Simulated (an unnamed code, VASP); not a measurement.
ZnSe: VASP beside the unnamed code

File INCAR:

```
  PREC = Accurate
  ENCUT = 600
  EDIFF = 1E-6
  ISMEAR = 0
  SIGMA = 0.02
  LREAL = F
  LASPH = T
  NELM = 60
  ALGO = Normal
  ISIF = 3
  LWAVE = F
  LCHARG = F
  GGA = PE
  IBRION = 2
  NSW = 100
  EDIFFG = -0.005
```

File KPOINTS:

```
regular mesh
0
Gamma
  8 8 8
```

File POSCAR:

```
ZnSe
1.0
    0.0000000000      2.8324425407      2.8324425407
    2.8324425407      0.0000000000      2.8324425407
    2.8324425407      2.8324425407      0.0000000000
Zn Se
1 1
Direct
    0.0000000000      0.0000000000      0.0000000000
    0.7500000000      0.7500000000      0.7500000000
```

Input for the unnamed code:

```yaml
crystal:
  lattice:
    - [0.0, 2.8324425407, 2.8324425407]
    - [2.8324425407, 0.0, 2.8324425407]
    - [2.8324425407, 2.8324425407, 0.0]
  atoms:
    - { symbol: Zn, position: [0.0, 0.0, 0.0] }
    - { symbol: Se, position: [0.75, 0.75, 0.75] }
basis:
  ecutwfc: 420
kpoints:
  mp_grid: { grid: [8, 8, 8] }
hamiltonian:
  xc: pbe
scf:
  occupations: { method: gaussian, width: 0.02 }
output:
  forces: true
  stress: true
  eigenvalues: true
relax:
  adjacent_minimum: "off"
  f_tol: 0.005
  max_steps: 80
  cell: { stress_tol: 0.05 }
```

The cell is a database's computed one.

Alike in both runs: task relaxation of cell and atoms; functional PBE; k mesh 8 × 8 × 8; occupations gaussian, width 0.02 eV; no spin polarisation.

|  | VASP | unnamed code |
| --- | --- | --- |
| version | VASP 6.6.1 | unnamed code |
| potentials or method | VASP PAW PBE potentials, release 64 (Zn, Se) | scalar-relativistic, plane waves, PAW |
| plane-wave cutoff (eV) | 600 | 420 |
| valence electrons in the cell | 18 | 28 |

```csv
,VASP,unnamed code,unnamed code less VASP
"gap on the k mesh at the Fermi level, each at its own relaxed structure (eV)",1.14,1.15,+0.017
relaxed volume (Å³/atom),23.65,23.54,-0.108
relaxed cell length with the largest relative difference (Å),4.059,4.053,-0.0062
energy change over the relaxation (meV/atom),-7,-5,+1.1
```

The two sets of potentials don't hold the same shells in valence.

A hybrid or GW would open this gap; PBE tends to underestimate it.

Run times:

|  | VASP | unnamed code |
| --- | --- | --- |
| wall time | not given | 2.8 s |
| run on | 1 core | 4 threads |
| processor | AMD EPYC 7R43 (Zen 3) | Arm Neoverse V2 |
| launch command | `mpirun -np 1 vasp_std > vasp.out` | `dft run input.yaml --threads 4 --pin off --max-ram 10240MiB --backend cpu --events-out ev --progress --plain --runs-dir out` |

Each time is that of a single run on a shared host, so it is rough. The unnamed code's time covers its whole relaxation, of 4 steps. The unnamed code was a development build.
